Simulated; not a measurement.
# YSe (Fm-3m): a series of runs

One crystal, YSe, is run at these levels: PBE; tasks: single point.

All numbers are computed with an electronic-structure code; they aren't measurements. Logs are shortened: lines on timing, memory, paths and dates and some standing lists are left out, and cuts for length are marked.

## (1) The crystal as given

It takes space group Fm-3m (No. 225, cubic). The conventional cell has a = 5.703 Å, b = 5.703 Å, c = 5.703 Å, α = 90.00°, β = 90.00°, γ = 90.00°. Y (site symmetry m-3m) has 6 Se at 2.85 Å as nearest neighbours. Se (site symmetry m-3m) has 6 Y at 2.85 Å as nearest neighbours.

## (2) Single point, PBE, 21.79 Å³/atom (volume scaled by 0.94)

input.yaml

```yaml
crystal:
  lattice:
    - [0.0, 2.793289789, 2.793289789]
    - [2.793289789, 0.0, 2.793289789]
    - [2.793289789, 2.793289789, 0.0]
  atoms:
    - { symbol: "Y", position: [0.5, 0.5, 0.5] }
    - { symbol: Se, position: [0.0, 0.0, 0.0] }
kpoints:
  mp_grid: { grid: [8, 8, 8] }
scf:
  occupations: { method: fermi_dirac, width: 0.05 }
hamiltonian:
  xc: pbe
  pseudopotentials: { kind: all_electron, lapw: { basis_error: 0.0005 } }
output:
  forces: true
  stress: true
  eigenvalues: true
```

Potentials or basis: all-electron LAPW, scalar-relativistic.

Command:

```bash
$ dft run input.yaml --threads 1 --pin off --max-ram 2560MiB --backend cpu --events-out ev --progress --plain --runs-dir out
```

The program printed:

```text
Warning: RAYON_NUM_THREADS=1 ignored (pool sized by the plan → 1); use --threads N
LAPW: plane waves up to 7.749 Å⁻¹, error target 5.0e-4 eV per atom; small_component_spin mean_spin; Se in spheres of 1.388 Å, 24 of its electrons in bands, Dirac shells []; Y in spheres of 1.405 Å, 29 of its electrons in bands, Dirac shells [] (how accurate: hamiltonian.pseudopotentials.lapw.basis_error, Limitations)
Engine: dft, x86_64-unknown-linux-gnu
Pseudopotentials: kind: all_electron
Pseudopotential: Y, LAPW, valence charge 29, lapw/all_electron/scalar/gaussian/Y, Koelling and Harmon's equation, gaussian nucleus
Pseudopotential: Se, LAPW, valence charge 24, lapw/all_electron/scalar/gaussian/Se, Koelling and Harmon's equation, gaussian nucleus
Functional definition: PBE
  parameter kappa = 0.804
  parameter beta = 0.06672455060314922
  exchange = pbe_x(kappa = kappa, mu = beta*pi^2/3)
  correlation = pbe_c(beta = beta)
Crystal: 2 atoms, lattice volume = 43.589 Å³
Basis set: ecut = 228.78230672832072 eV, 331 PW (Γ), exchange–correlation at level 2
Bands: 32, of which v1, the nominal top of the filled ones, is band 27 counted from 1 (26 counted from 0)
Symmetry: 48 space group operations
Space group: Fm-3m (ITA 225), of the structure as read, at distance tolerance 3.5e-5 Å
k-points: 29 of 512
Non-local potential: Y, projectors of the file, none
Non-local potential: Se, projectors of the file, none
Initial density: superposition of atomic densities (chi_scale 0.1, normalization cell, long waves kept (reshape's long-wave potential 0.00 eV rms))
Initial wavefunctions: plane waves of lowest kinetic energy (no species holds an atomic orbital)
Functional: x = pbe(κ = 0.804, μ = 0.2195149727645171), c = pbe(β = 0.06672455060314922)
iter 1 solved again at ethr=5.67e-4 eV; its pass at ethr=1.00e-1 eV (dr2=3.01e-1 eV) is discarded
SCF iter   1: F=—  HF=-158248.495221 eV  |F-HF|=—  |Δ(HF+E_count)|=         —  Δρ=1.89e-2  dr2=3.01e-1  ethr=5.67e-4  ⟨swp⟩=2.5  Hψ=5750  notcnv=0
preconditioner: auto → Kerker (q_TF=auto, 2.819 Å⁻¹)  [metal: Δε(μ)=0.130 eV  Ē_g=10.047 eV  σ=0.050 eV  W_gap=0.50  n_scr=14 (ndim 8)  ℏωp=16.9 eV  f_vac=0.000  D(μ)=1.23/eV (n_scr^D=14)]
SCF iter   2: F=—  HF=-158248.437682 eV  |F-HF|=—  |Δ(HF+E_count)|=   5.75e-2  Δρ=1.29e-2  dr2=1.46e-1  ethr=5.67e-4  ⟨swp⟩=2.0  Hψ=2943  notcnv=0
SCF iter   3: F=—  HF=-158248.417857 eV  |F-HF|=—  |Δ(HF+E_count)|=   1.98e-2  Δρ=5.92e-3  dr2=3.30e-2  ethr=2.76e-4  ⟨swp⟩=2.0  Hψ=2804  notcnv=0
iter 4 solved again at ethr=1.75e-6 eV; its pass at ethr=6.22e-5 eV (dr2=9.28e-4 eV) is discarded
SCF iter   4: F=—  HF=-158248.419201 eV  |F-HF|=—  |Δ(HF+E_count)|=         —  Δρ=1.18e-3  dr2=9.29e-4  ethr=1.75e-6  ⟨swp⟩=2.0  Hψ=4766  notcnv=0
the basis was enlarged: its passes take 169.5 KiB over the memory plan, 1 of 1 planned eigensolver slots
SCF iter   5: F=—  HF=-158248.417501 eV  |F-HF|=—  |Δ(HF+E_count)|=   1.70e-3  Δρ=5.91e-4  dr2=8.86e-5  ethr=1.75e-6  ⟨swp⟩=2.0  Hψ=2808  notcnv=0
SCF iter   6: F=—  HF=-158248.417499 eV  |F-HF|=—  |Δ(HF+E_count)|=   2.06e-6  Δρ=2.55e-4  dr2=3.22e-5  ethr=1.67e-7  ⟨swp⟩=2.4  Hψ=2821  notcnv=0
SCF iter   7: F=—  HF=-158248.417494 eV  |F-HF|=—  |Δ(HF+E_count)|=   5.04e-6  Δρ=1.13e-4  dr2=6.11e-6  ethr=6.08e-8  ⟨swp⟩=2.0  Hψ=2808  notcnv=0
SCF iter   8: F=—  HF=-158248.417495 eV  |F-HF|=—  |Δ(HF+E_count)|=   1.03e-6  Δρ=1.82e-5  dr2=1.00e-7  ethr=1.15e-8  ⟨swp⟩=2.9  Hψ=2853  notcnv=0
SCF iter   9: F=-158248.417495 eV  HF=-158248.417495 eV  |F-HF|=1.13e-8  |Δ(HF+E_count)|=   8.39e-8  Δρ=5.24e-6  dr2=8.59e-9  ethr=1.89e-10  ⟨swp⟩=3.0  Hψ=2885  notcnv=0
SCF 1 converged in 9 iterations: F = -158248.417495 eV  dr2 = 8.59e-9
SCF converged after 9 iterations
Free energy (F): -158248.417495 eV
Harris-Foulkes:  -158248.417495 eV  (|F-HF|=1.13e-8)
Internal energy: -158248.405886 eV  (E = F + TS)
E sigma→0 (E₀):  -158248.411690 eV
Entropy (-TS):   -0.011609 eV (-5.805 meV/atom)
Fermi energy:    15.390206 eV
--- Per-component energies (eV) ---
  E_band       = -5156.439226
  E_kinetic    = 162702.745568
  E_xc         = -5385.161120
  E_electrostatic = -315565.990334  (all electrons and nuclei)
  E_smearing   = -0.011609  (= −TS)
  E_closure    = 0.000000  (closes the sum)
  E_atoms      = -158236.903907  (free atoms, spherical and without spin; not in F)
  Σ components = -158248.417495   (vs F -158248.417495, Δ=0.00e0)
  Basis errors (estimates in eV, not in F): energy 1.7e-4 per atom: plane waves 1.5e-4 (8.1e-5 summed), levels above the bands 6.2e-57, relativity 2.8e-8, radial functions 2.0e-5, core shells 3.3e-14; eigenvalues (radial functions only) 8.2e-7; not estimated: angular momenta, meshes, grids; target (lapw.basis_error) 5.0e-4; muffin-tin radii Se 1.388 Å, Y 1.405 Å
--- Forces (eV/Å), atoms counted from 1 ---
  atom   1  Y     -0.00000000    -0.00000000     0.00000000
  atom   2  Se    -0.00000000     0.00000000     0.00000000
  max |Σ_I F_I| component: 2.17e-30 eV/Å
--- Stress (GPa, compression-positive) ---
        9.504728       0.000000      -0.000000
        0.000000       9.504728      -0.000000
       -0.000000      -0.000000       9.504728
  P = ⅓ Tr σ = 9.5047 GPa (95.047 kbar)
--- Band table (eV; the first three rows and the last of 29) ---
  k-point 0: bands = ["-348.6391", "-266.3464", "-266.3464", "-266.3464", "-193.9623", "-133.4306", "-133.4306", "-133.4306", "-130.9534", "-130.9534", "-130.9513", "-130.9513", "-130.9513", "-33.6641", "-33.6641", "-33.6503", "-33.6503", "-33.6503", "-27.9978", "-7.9853", "-7.9853", "-7.9853", "-0.0352", "12.4170", "12.4170", "12.4170", "15.1380", "15.1380", "15.1380", "16.0078", "16.0078", "16.7191"]
  k-point 1: bands = ["-348.6391", "-266.3464", "-266.3464", "-266.3464", "-193.9623", "-133.4306", "-133.4306", "-133.4306", "-130.9534", "-130.9534", "-130.9513", "-130.9513", "-130.9513", "-33.6641", "-33.6641", "-33.6503", "-33.6502", "-33.6502", "-27.9942", "-8.0484", "-7.9885", "-7.9885", "0.1382", "11.4350", "11.9076", "11.9076", "15.3349", "15.4439", "15.4439", "16.7955", "16.7955", "17.6759"]
  k-point 2: bands = ["-348.6391", "-266.3464", "-266.3464", "-266.3464", "-193.9623", "-133.4306", "-133.4306", "-133.4306", "-130.9534", "-130.9534", "-130.9513", "-130.9513", "-130.9513", "-33.6641", "-33.6641", "-33.6502", "-33.6501", "-33.6501", "-27.9855", "-8.1944", "-7.9962", "-7.9962", "0.5762", "9.8886", "11.0962", "11.0962", "15.6575", "16.1970", "16.1970", "18.5244", "18.5244", "19.3314"]
  k-point 28: bands = ["-348.6391", "-266.3464", "-266.3464", "-266.3464", "-193.9623", "-133.4306", "-133.4306", "-133.4306", "-130.9534", "-130.9534", "-130.9513", "-130.9513", "-130.9513", "-33.6649", "-33.6640", "-33.6501", "-33.6501", "-33.6498", "-27.9639", "-8.1799", "-8.1799", "-8.1243", "0.8953", "10.0651", "10.2331", "10.2331", "16.3059", "16.3059", "18.0147", "18.7249", "18.9260", "23.3632"]
```

Wall time 7.7 s (1 thread of Intel Xeon Platinum 8488C (Sapphire Rapids), shared host); peak memory 0.34 GiB.

What came out:

| Item | Value |
| --- | --- |
| Free energy | -158248.4175 eV |
| Pressure | 9.5 GPa |
| Band gap on the k mesh | none (metal or under the smearing width) |

## (3) Single point, PBE, 22.26 Å³/atom (volume scaled by 0.96)

input.yaml: that of step 2 with these lines changed.

```diff
@@ -2,5 +2,5 @@
   lattice:
-    - [0.0, 2.793289789, 2.793289789]
-    - [2.793289789, 0.0, 2.793289789]
-    - [2.793289789, 2.793289789, 0.0]
+    - [0.0, 2.812961492, 2.812961492]
+    - [2.812961492, 0.0, 2.812961492]
+    - [2.812961492, 2.812961492, 0.0]
   atoms:
```

Potentials or basis: all-electron LAPW, scalar-relativistic.

Command:

```bash
$ dft run input.yaml --threads 1 --pin off --max-ram 2560MiB --backend cpu --events-out ev --progress --plain --runs-dir out
```

Run time: 6.8 s. Hardware: 1 thread of Intel Xeon Platinum 8488C (Sapphire Rapids), shared host; peak memory 0.35 GiB.

It converged, with:

- Free energy: -158248.4655 eV
- Pressure: 7.1 GPa
- Band gap on the k mesh: none (metal or under the smearing width)

## (4) Single point, PBE, 22.72 Å³/atom (volume scaled by 0.98)

input.yaml: that of step 3 with these lines changed.

```diff
@@ -2,5 +2,5 @@
   lattice:
-    - [0.0, 2.812961492, 2.812961492]
-    - [2.812961492, 0.0, 2.812961492]
-    - [2.812961492, 2.812961492, 0.0]
+    - [0.0, 2.8323618395, 2.8323618395]
+    - [2.8323618395, 0.0, 2.8323618395]
+    - [2.8323618395, 2.8323618395, 0.0]
   atoms:
```

Command:

```bash
$ dft run input.yaml --threads 1 --pin off --max-ram 2560MiB --backend cpu --events-out ev --progress --plain --runs-dir out
```

It took 7.8 s on 1 thread of Intel Xeon Platinum 8488C (Sapphire Rapids), shared host; peak memory 0.35 GiB.

Results (log left out):

```
Free energy            : -158248.5005 eV
Pressure               : 5.0 GPa
Band gap on the k mesh : none (metal or under the smearing width)
```

## (5) Single point, PBE, 23.19 Å³/atom

input.yaml: that of step 4 with these lines changed.

```diff
@@ -2,5 +2,5 @@
   lattice:
-    - [0.0, 2.8323618395, 2.8323618395]
-    - [2.8323618395, 0.0, 2.8323618395]
-    - [2.8323618395, 2.8323618395, 0.0]
+    - [0.0, 2.8515, 2.8515]
+    - [2.8515, 0.0, 2.8515]
+    - [2.8515, 2.8515, 0.0]
   atoms:
```

Command:

```bash
$ dft run input.yaml --threads 1 --pin off --max-ram 2560MiB --backend cpu --events-out ev --progress --plain --runs-dir out
```

Wall time 8.1 s (1 thread of Intel Xeon Platinum 8488C (Sapphire Rapids), shared host); peak memory 0.34 GiB.

It converged, with:

- Free energy: -158248.5237 eV
- Pressure: 3.1 GPa
- Band gap on the k mesh: none (metal or under the smearing width)

## (6) Single point, PBE, 23.65 Å³/atom (volume scaled by 1.02)

input.yaml: that of step 5 with these lines changed.

```diff
@@ -2,5 +2,5 @@
   lattice:
-    - [0.0, 2.8515, 2.8515]
-    - [2.8515, 0.0, 2.8515]
-    - [2.8515, 2.8515, 0.0]
+    - [0.0, 2.8703846563, 2.8703846563]
+    - [2.8703846563, 0.0, 2.8703846563]
+    - [2.8703846563, 2.8703846563, 0.0]
   atoms:
```

Potentials or basis: all-electron LAPW, scalar-relativistic.

Command:

```bash
$ dft run input.yaml --threads 1 --pin off --max-ram 2560MiB --backend cpu --events-out ev --progress --plain --runs-dir out
```

Wall time 6.6 s (1 thread of Intel Xeon Platinum 8488C (Sapphire Rapids), shared host); peak memory 0.35 GiB.

It converged, with:

| Quantity | Value |
| --- | --- |
| Free energy | -158248.5362 eV |
| Pressure | 1.3 GPa |
| Band gap on the k mesh | none (metal or under the smearing width) |

## (7) Single point, PBE, 24.11 Å³/atom (volume scaled by 1.04)

input.yaml: that of step 6 with these lines changed.

```diff
@@ -2,5 +2,5 @@
   lattice:
-    - [0.0, 2.8703846563, 2.8703846563]
-    - [2.8703846563, 0.0, 2.8703846563]
-    - [2.8703846563, 2.8703846563, 0.0]
+    - [0.0, 2.88902404, 2.88902404]
+    - [2.88902404, 0.0, 2.88902404]
+    - [2.88902404, 2.88902404, 0.0]
   atoms:
```

Command:

```bash
$ dft run input.yaml --threads 1 --pin off --max-ram 2560MiB --backend cpu --events-out ev --progress --plain --runs-dir out
```

Wall time 6.6 s (1 thread of Intel Xeon Platinum 8488C (Sapphire Rapids), shared host); peak memory 0.34 GiB.

The run converged. Its results:

```yaml
Free_energy: -158248.5393 eV
Pressure: -0.2 GPa
Band_gap_on_the_k_mesh: none (metal or under the smearing width)
```

## (8) Single point, PBE, 24.58 Å³/atom (volume scaled by 1.06)

input.yaml: that of step 7 with these lines changed.

```diff
@@ -2,5 +2,5 @@
   lattice:
-    - [0.0, 2.88902404, 2.88902404]
-    - [2.88902404, 0.0, 2.88902404]
-    - [2.88902404, 2.88902404, 0.0]
+    - [0.0, 2.9074259631, 2.9074259631]
+    - [2.9074259631, 0.0, 2.9074259631]
+    - [2.9074259631, 2.9074259631, 0.0]
   atoms:
```

Command:

```bash
$ dft run input.yaml --threads 1 --pin off --max-ram 2560MiB --backend cpu --events-out ev --progress --plain --runs-dir out
```

It took 6.3 s on 1 thread of Intel Xeon Platinum 8488C (Sapphire Rapids), shared host; peak memory 0.33 GiB.

It converged, with:

```yaml
Free_energy: -158248.5337 eV
Pressure: -1.7 GPa
Band_gap_on_the_k_mesh: none (metal or under the smearing width)
```
